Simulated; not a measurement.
# MoPt (P-6m2): a series of runs

The runs below take MoPt through single point, with PBEsol, RPBE.

All numbers are computed with an electronic-structure code; they aren't measurements. Logs are shortened: lines on timing, memory, paths and dates and some standing lists are left out, and cuts for length are marked.

## Step 1: The crystal as given

Symmetry: P-6m2, No. 187, hexagonal system. The conventional cell has a = 2.821 Å, b = 2.821 Å, c = 4.527 Å, α = 90.00°, β = 90.00°, γ = 120.00°. Pt (site symmetry -6m2) is surrounded by 6 Mo at 2.79 Å and 6 Pt at 2.82 Å. Mo (site symmetry -6m2) has 6 Pt at 2.79 Å and 6 Mo at 2.82 Å as nearest neighbours.

The cell comes from a database or a generator and needn't be the stable form of this composition.

## Step 2: Single point, PBEsol

Input file input.yaml:

```yaml
crystal:
  lattice:
    - [2.8214747274, 0.0, 0.0]
    - [-1.4107373637, 2.44346879, 0.0]
    - [0.0, 0.0, 4.527088]
  atoms:
    - { symbol: Pt, position: [0.3333333333, 0.6666666667, 0.5] }
    - { symbol: Mo, position: [0.6666666667, 0.3333333333, 0.0] }
kpoints:
  mp_grid: { grid: [11, 11, 6] }
scf:
  occupations: { method: gaussian, width: 0.02 }
hamiltonian:
  xc: pbesol
  pseudopotentials: { kind: all_electron, lapw: { basis_error: 0.001 } }
output:
  forces: true
  stress: true
  eigenvalues: true
```

Potentials or basis: all-electron LAPW, scalar-relativistic.

Launch:

```bash
$ dft run input.yaml --threads 1 --pin off --max-ram 3072MiB --backend cpu --events-out ev --progress --plain --runs-dir out
```

What it wrote:

```text
Warning: RAYON_NUM_THREADS=1 ignored (pool sized by the plan → 1); use --threads N
LAPW: plane waves up to 8.253 Å⁻¹, error target 1.0e-3 eV per atom; small_component_spin mean_spin; Mo in spheres of 1.378 Å, 30 of its electrons in bands, Dirac shells []; Pt in spheres of 1.411 Å, 42 of its electrons in bands, Dirac shells [] (how accurate: hamiltonian.pseudopotentials.lapw.basis_error, Limitations)
Engine: dft, aarch64-unknown-linux-gnu
Pseudopotentials: kind: all_electron
Pseudopotential: Pt, LAPW, valence charge 42, lapw/all_electron/scalar/gaussian/Pt, Koelling and Harmon's equation, gaussian nucleus
Pseudopotential: Mo, LAPW, valence charge 30, lapw/all_electron/scalar/gaussian/Mo, Koelling and Harmon's equation, gaussian nucleus
Functional definition: PBEsol
  exchange = pbesol_x
  correlation = pbesol_c
Crystal: 2 atoms, lattice volume = 31.211 Å³
Basis set: ecut = 259.49260561966935 eV, 311 PW (Γ), exchange–correlation at level 2
Bands: 44, of which v1, the nominal top of the filled ones, is band 36 counted from 1 (35 counted from 0)
Symmetry: 12 space group operations
Space group: P-6m2 (ITA 187), of the structure as read, at distance tolerance 3.1e-5 Å
k-points: 64 of 726 (time reversal used)
Non-local potential: Pt, projectors of the file, none
Non-local potential: Mo, projectors of the file, none
Initial density: superposition of atomic densities (chi_scale 0.1, normalization cell, long waves kept (reshape's long-wave potential 0.00 eV rms))
Initial wavefunctions: plane waves of lowest kinetic energy (no species holds an atomic orbital)
Functional: x = pbesol(κ = 0.804, μ = 0.12345679012345678), c = pbesol(β = 0.046)
iter 1 solved again at ethr=2.79e-3 eV; its pass at ethr=1.00e-1 eV (dr2=2.01e0 eV) is discarded
SCF iter   1: F=—  HF=-610939.235905 eV  |F-HF|=—  |Δ(HF+E_count)|=         —  Δρ=5.61e-2  dr2=2.01e0  ethr=2.79e-3  ⟨swp⟩=2.0  Hψ=17058  notcnv=0
preconditioner: auto → Kerker (q_TF=auto, 3.136 Å⁻¹)  [metal: Δε(μ)=0.015 eV  Ē_g=10.889 eV  σ=0.020 eV  W_gap=0.39  n_scr=22 (ndim 8)  ℏωp=26.6 eV  f_vac=0.000  D(μ)=1.72/eV (n_scr^D=22)]
SCF iter   2: F=—  HF=-610938.571199 eV  |F-HF|=—  |Δ(HF+E_count)|=   6.65e-1  Δρ=4.81e-2  dr2=1.69e0  ethr=2.79e-3  ⟨swp⟩=2.3  Hψ=7949  notcnv=0
preconditioner: auto → Resta (q_TF=auto, 3.136 Å⁻¹)  ε∞=6.4  [insulator: Δε(μ)=0.092 eV  Ē_g=11.433 eV  σ=0.020 eV  W_gap=0.64  n_scr=22 (ndim 8)  ℏωp=26.6 eV  f_vac=0.000  D(μ)=2.88/eV (n_scr^D=34)  ε∞_Penn≈6.4]
SCF iter   3: F=—  HF=-610937.854625 eV  |F-HF|=—  |Δ(HF+E_count)|=   7.17e-1  Δρ=1.87e-2  dr2=2.42e-1  ethr=2.34e-3  ⟨swp⟩=2.0  Hψ=7889  notcnv=0
SCF iter   4: F=—  HF=-610937.802124 eV  |F-HF|=—  |Δ(HF+E_count)|=         —  Δρ=9.76e-3  dr2=3.27e-2  ethr=3.36e-4  ⟨swp⟩=2.0  Hψ=8694  notcnv=0
the basis was enlarged: its passes take 549.2 KiB over the memory plan, 1 of 1 planned eigensolver slots
SCF iter   5: F=—  HF=-610937.794965 eV  |F-HF|=—  |Δ(HF+E_count)|=   7.16e-3  Δρ=3.57e-3  dr2=5.44e-3  ethr=4.54e-5  ⟨swp⟩=2.0  Hψ=8576  notcnv=0
SCF iter   6: F=—  HF=-610937.793829 eV  |F-HF|=—  |Δ(HF+E_count)|=   1.14e-3  Δρ=1.41e-3  dr2=7.58e-4  ethr=7.56e-6  ⟨swp⟩=2.0  Hψ=8276  notcnv=0
SCF iter   7: F=—  HF=-610937.793896 eV  |F-HF|=—  |Δ(HF+E_count)|=   6.70e-5  Δρ=6.40e-4  dr2=4.08e-4  ethr=1.05e-6  ⟨swp⟩=2.0  Hψ=8219  notcnv=0
iter 8 solved again at ethr=5.58e-8 eV; its pass at ethr=5.67e-7 eV (dr2=4.02e-5 eV) is discarded
SCF iter   8: F=—  HF=-610937.793838 eV  |F-HF|=—  |Δ(HF+E_count)|=   5.83e-5  Δρ=2.23e-4  dr2=4.02e-5  ethr=5.58e-8  ⟨swp⟩=2.0  Hψ=13912  notcnv=0
SCF iter   9: F=—  HF=-610937.793834 eV  |F-HF|=—  |Δ(HF+E_count)|=   3.96e-6  Δρ=6.18e-5  dr2=1.78e-6  ethr=5.58e-8  ⟨swp⟩=2.0  Hψ=8204  notcnv=0
SCF iter  10: F=—  HF=-610937.793833 eV  |F-HF|=—  |Δ(HF+E_count)|=   7.19e-7  Δρ=1.83e-5  dr2=2.20e-7  ethr=2.47e-9  ⟨swp⟩=2.0  Hψ=8204  notcnv=0
SCF iter  11: F=-610937.793833 eV  HF=-610937.793833 eV  |F-HF|=1.68e-8  |Δ(HF+E_count)|=   9.01e-8  Δρ=3.24e-6  dr2=8.56e-9  ethr=3.06e-10  ⟨swp⟩=2.0  Hψ=8204  notcnv=0
SCF 1 converged in 11 iterations: F = -610937.793833 eV  dr2 = 8.56e-9
SCF converged after 11 iterations
Free energy (F): -610937.793833 eV
Harris-Foulkes:  -610937.793833 eV  (|F-HF|=1.68e-8)
Internal energy: -610937.793339 eV  (E = F + TS)
E sigma→0 (E₀):  -610937.793586 eV
Entropy (-TS):   -0.000494 eV (-0.247 meV/atom)
Fermi energy:    25.669680 eV
--- Per-component energies (eV) ---
  E_band       = -7473.968530
  E_kinetic    = 682780.753701
  E_xc         = -12864.323107
  E_electrostatic = -1280854.223933  (all electrons and nuclei)
  E_smearing   = -0.000494  (= −TS)
  E_closure    = 0.000000  (closes the sum)
  E_atoms      = -610918.734528  (free atoms, spherical and without spin; not in F)
  Σ components = -610937.793833   (vs F -610937.793833, Δ=0.00e0)
  Basis errors (estimates in eV, not in F): energy 1.9e-4 per atom: plane waves 1.6e-4 (8.0e-5 summed), levels above the bands 0.0e0, relativity 4.5e-8, radial functions 3.0e-5, core shells 1.2e-7; eigenvalues (radial functions only) 3.4e-6; not estimated: angular momenta, meshes, grids; target (lapw.basis_error) 1.0e-3; muffin-tin radii Mo 1.378 Å, Pt 1.411 Å
--- Forces (eV/Å), atoms counted from 1 ---
  atom   1  Pt     0.00000000     0.00000000     0.00000000
  atom   2  Mo     0.00000000    -0.00000000     0.00000000
  max |Σ_I F_I| component: 3.70e-17 eV/Å
--- Stress (GPa, compression-positive) ---
      -11.255866       0.000000       0.000000
        0.000000     -11.255866       0.000000
        0.000000       0.000000     -10.281896
  P = ⅓ Tr σ = -10.9312 GPa (-109.312 kbar)
--- Band table (eV; the first three rows and the last of 64) ---
  k-point 0: bands = ["-350.0224", "-350.0005", "-350.0005", "-278.0210", "-277.9695", "-277.9695", "-277.8794", "-277.8794", "-192.1822", "-192.1822", "-192.1729", "-192.1578", "-192.1578", "-73.3497", "-41.9627", "-41.9393", "-41.9393", "-41.8813", "-41.8813", "-41.8148", "-41.8119", "-35.4366", "-27.6488", "-27.3050", "-27.3050", "-9.6264", "-8.9158", "-8.9158", "16.3622", "19.2875", "21.8901", "21.8901", "23.1816", "23.2838", "23.2838", "24.9415", "24.9415", "25.8934", "27.7302", "27.7302", "33.9489", "38.9933", "41.0882", "42.1443"]
  k-point 1: bands = ["-350.0224", "-350.0005", "-350.0005", "-278.0210", "-277.9695", "-277.9695", "-277.8794", "-277.8794", "-192.1822", "-192.1822", "-192.1729", "-192.1578", "-192.1578", "-73.3497", "-41.9627", "-41.9393", "-41.9393", "-41.8813", "-41.8813", "-41.8148", "-41.8119", "-35.4373", "-27.6467", "-27.3050", "-27.3050", "-9.6346", "-8.9159", "-8.9159", "16.6052", "19.3942", "21.8467", "21.8467", "22.9560", "23.2190", "23.2190", "25.0925", "25.1071", "25.1071", "27.7419", "27.7419", "35.1607", "38.5874", "41.1005", "42.3762"]
  k-point 2: bands = ["-350.0224", "-350.0005", "-350.0005", "-278.0210", "-277.9695", "-277.9695", "-277.8794", "-277.8794", "-192.1822", "-192.1822", "-192.1729", "-192.1578", "-192.1578", "-73.3497", "-41.9627", "-41.9393", "-41.9393", "-41.8813", "-41.8813", "-41.8148", "-41.8119", "-35.4386", "-27.6425", "-27.3050", "-27.3050", "-9.6508", "-8.9162", "-8.9162", "17.1814", "19.7074", "21.7779", "21.7779", "22.1868", "23.0714", "23.0714", "23.9339", "25.4906", "25.4906", "27.7055", "27.7055", "37.5062", "38.5026", "40.1279", "43.2949"]
  k-point 63: bands = ["-350.0224", "-350.0005", "-350.0005", "-278.0210", "-277.9695", "-277.9695", "-277.8794", "-277.8794", "-192.1822", "-192.1822", "-192.1729", "-192.1578", "-192.1578", "-73.3308", "-41.9620", "-41.9402", "-41.9400", "-41.8810", "-41.8808", "-41.8147", "-41.8131", "-35.2655", "-27.6042", "-27.5416", "-27.4843", "-9.7178", "-9.5226", "-9.4623", "20.2823", "20.3819", "20.9676", "21.2022", "21.8610", "23.7518", "24.5300", "25.2470", "25.8979", "27.8416", "31.2791", "33.0329", "33.4915", "35.2150", "36.1562", "37.1640"]
```

It took 90 s on 1 thread of Arm Neoverse N1, shared host; peak memory 0.4 GiB.

Results:

- Free energy: -610937.7938 eV
- Pressure: -10.9 GPa
- Band gap on the k mesh: none (metal or under the smearing width)

## Step 3: Single point, RPBE

input.yaml, as its differences from that of step 2:

```diff
@@ -13,3 +13,3 @@
 hamiltonian:
-  xc: pbesol
+  xc: rpbe
   pseudopotentials: { kind: all_electron, lapw: { basis_error: 0.001 } }
```

Potentials or basis: all-electron LAPW, scalar-relativistic.

Launch:

```bash
$ dft run input.yaml --threads 1 --pin off --max-ram 3072MiB --backend cpu --events-out ev --progress --plain --runs-dir out
```

What it wrote:

```text
Warning: RAYON_NUM_THREADS=1 ignored (pool sized by the plan → 1); use --threads N
LAPW: plane waves up to 8.256 Å⁻¹, error target 1.0e-3 eV per atom; small_component_spin mean_spin; Mo in spheres of 1.378 Å, 30 of its electrons in bands, Dirac shells []; Pt in spheres of 1.411 Å, 42 of its electrons in bands, Dirac shells [] (how accurate: hamiltonian.pseudopotentials.lapw.basis_error, Limitations)
Engine: dft, aarch64-unknown-linux-gnu
[... 65 lines left out ...]
  k-point 1: bands = ["-350.1330", "-350.1099", "-350.1099", "-277.9684", "-277.9163", "-277.9163", "-277.8243", "-277.8243", "-191.9514", "-191.9514", "-191.9433", "-191.9266", "-191.9266", "-73.0565", "-41.6549", "-41.6314", "-41.6314", "-41.5728", "-41.5728", "-41.5048", "-41.5019", "-35.3179", "-27.4125", "-27.0766", "-27.0766", "-9.4960", "-8.7788", "-8.7788", "16.9233", "19.6627", "22.0951", "22.0951", "23.1985", "23.4517", "23.4517", "25.3365", "25.3365", "25.3691", "27.9650", "27.9650", "35.4462", "38.8471", "41.3668", "42.6452"]
  k-point 2: bands = ["-350.1330", "-350.1099", "-350.1099", "-277.9684", "-277.9163", "-277.9163", "-277.8243", "-277.8243", "-191.9514", "-191.9514", "-191.9433", "-191.9266", "-191.9266", "-73.0565", "-41.6549", "-41.6314", "-41.6314", "-41.5728", "-41.5728", "-41.5048", "-41.5019", "-35.3192", "-27.4084", "-27.0765", "-27.0765", "-9.5118", "-8.7791", "-8.7791", "17.4975", "19.9822", "22.0268", "22.0268", "22.4402", "23.3052", "23.3052", "24.1984", "25.7161", "25.7161", "27.9287", "27.9287", "37.7748", "38.7599", "40.4099", "43.5605"]
  k-point 63: bands = ["-350.1330", "-350.1099", "-350.1099", "-277.9684", "-277.9163", "-277.9163", "-277.8243", "-277.8243", "-191.9514", "-191.9514", "-191.9433", "-191.9266", "-191.9266", "-73.0376", "-41.6543", "-41.6323", "-41.6321", "-41.5725", "-41.5723", "-41.5047", "-41.5031", "-35.1477", "-27.3701", "-27.3121", "-27.2550", "-9.5724", "-9.3791", "-9.3261", "20.5377", "20.6490", "21.2276", "21.4470", "22.1213", "23.9909", "24.7735", "25.4749", "26.1473", "28.0472", "31.5551", "33.3170", "33.7321", "35.4790", "36.4589", "37.4133"]
```

Run time: 95 s. Hardware: 1 thread of Arm Neoverse N1, shared host; peak memory 0.4 GiB.

Results:

| Item | Value |
| --- | --- |
| Free energy | -611156.2698 eV |
| Pressure | 1.8 GPa |
| Band gap on the k mesh | none (metal or under the smearing width) |

Stress tensor (GPa, compression positive):
```
1.31 0.00 0.00
0.00 1.31 0.00
0.00 0.00 2.82
```

## Step 4: For comparison

An earlier run on the cell as given: functional PBEsol; potentials or basis all-electron LAPW, scalar-relativistic; cutoff 259 eV (chosen from the basis error); basis error allowed 0.001 eV/atom; k mesh 11 × 11 × 6; occupations fermi-dirac, width 0.05 eV; no spin polarisation.

* Pressure: -10.9 GPa
* Band gap on the k mesh: none (metal or under the smearing width)

## Step 5: Overview

```csv
level,cutoff (eV),smearing,gap on the mesh (eV),pressure (GPa)
PBEsol,259,gaussian 0.02 eV,none,-10.9
RPBE,260,gaussian 0.02 eV,none,1.8
PBEsol,259,fermi-dirac 0.05 eV,none,-10.9
```

Alike in all rows: task single point; potentials or basis all-electron LAPW, scalar-relativistic; no spin polarisation; cell as given; k mesh 11 × 11 × 6; basis error allowed 0.001 eV/atom.

Every run on the cell as given and a fine mesh finds a metal. The pressure there spans -10.9 GPa (PBEsol) to 1.8 GPa (RPBE); a positive pressure means that this level wants a larger cell, a negative one a smaller.

Compare energies only between runs with the same functional and basis.
